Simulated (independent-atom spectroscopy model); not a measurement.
## ZnCu₂SnTe₄: neutron scattering length density

Material: ZnCu₂SnTe₄, density 5.799 g/cm³ (from a DFT-relaxed cell). Calculated from tabulated bound coherent scattering lengths (real part) and cross sections, with absorption scaled as 1/v; nuclear scattering only.

Wavelength 1.798 Å.

- Scattering length density: 2.13 × 10⁻⁶ Å⁻²
- Critical q: 0.0103 Å⁻¹
- Absorption coefficient: 0.119 cm⁻¹
- Incoherent coefficient: 0.00663 cm⁻¹
- N × coherent cross section (no crystal structure): 0.173 cm⁻¹
- 1/e length, absorption and incoherent: 79.3 mm
- X-ray scattering length density at Cu Kα (rₑNΣf₁, Henke): 40.8 × 10⁻⁶ Å⁻²
